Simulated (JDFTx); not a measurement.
Crystal: TiGa.

```xyz
2
Lattice="2.7960 0.0000 0.0000 0.0000 2.7960 0.0000 0.0000 0.0000 3.9529" Properties=species:S:1:pos:R:3 pbc="T T T"
Ga    0.0000    0.0000    0.0000
Ti    1.3980    1.3980    1.9764
```

The cell comes from a database or a generator and needn't be the stable form of this composition.

* Program: JDFTx 1.7.0 (patched build)
* Task: single point
* Functional: PBE
* Potentials or basis: PseudoDojo-SR-PBE-0.5-standard
* Cutoff: 1143 eV
* Density cutoff: 9143 eV
* k mesh: 9 × 9 × 7
* Occupations: fermi-dirac, width 0.05 eV
* Spin: no spin polarisation

On this cell: pressure 2.5 GPa; largest force under 0.003 eV/Å; band gap on the k mesh none (metal or under the smearing width).

The same run follows on a disturbed copy (atoms moved at random, drawn with an rms of 0.05 Å):

```
Ga Ti
1.0
     2.79596    0.00000    0.00000
     0.00000    2.79596    0.00000
     0.00000    0.00000    3.95289
Ga Ti
1 1
Direct
  0.99424 0.00648 0.99819
  0.50032 0.51625 0.50440
```

What changes?

The energy (extrapolated to zero smearing) moves by +2.2 meV/atom; pressure 2.6 GPa; largest force 0.224 eV/Å; band gap on the k mesh none (metal or under the smearing width).

Forces in eV/Å, atoms in the order of the input:
```
Ga   0.069  0.112  0.181
Ti  -0.070 -0.112 -0.181
```

Stress tensor (GPa, compression positive):
```
2.53 0.01 0.03
0.01 2.52 0.06
0.03 0.06 2.60
```

Of two timed runs behind this (PBE single point; inputs of 2 atoms), the shorter took 1.8 min of wall time and the longer 8.3 min, on one thread of Arm Neoverse V1. Launch command: `jdftx -c 1 -i TiGa.in -o TiGa.out`. The hosts were shared with other jobs, which can slow a run.
